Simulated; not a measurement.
Hf3Ge: single point with PBEsol

The system is Hf3Ge.

```
Hf Ge
1.0
    -2.09397    2.09397    4.63807
     2.09397   -2.09397    4.63807
     2.09397    2.09397   -4.63807
Hf Ge
3 1
Direct
  0.50000 0.50000 0.00000
  0.25000 0.75000 0.50000
  0.75000 0.25000 0.50000
  0.00000 0.00000 0.00000
```

The cell comes from a database or a generator and needn't be the stable form of this composition.

* Program: an electronic-structure code
* Task: single point
* Functional: PBEsol
* Potentials or basis: built-in PAW
* Cutoff: 420 eV (not typed: the program's choice for these potentials)
* k mesh: 9 × 9 × 9
* Occupations: fermi-dirac, width 0.05 eV
* Spin: no spin polarisation

| Quantity | Value |
| --- | --- |
| Pressure | -4.6 GPa |
| Band gap on the k mesh | none (metal or under the smearing width) |

Stress tensor (GPa, compression positive):
```
-4.75  0.00  0.00
 0.00 -4.75  0.00
 0.00  0.00 -4.43
```

Levels at points of the mesh, in eV from the Fermi level:
```tsv
k point	band 42	band 43	band 44	band 45	band 46	band 47	band 48	band 49	band 50	band 51
(0.00, 0.00, 0.00)	-2.20	-2.20	-1.58	-0.91	-0.45	0.23	0.46	0.46	2.18	2.29
```

Run time: 12 s on 2 threads of Arm Neoverse V1 (shared host), peak memory 0.56 GiB.

Caveat: the PAW data sets come from PBE, with cores solved anew for the run's functional, which leaves a small shift of forces and pressure. Spin-orbit coupling is left out, which matters for the levels of Hf.
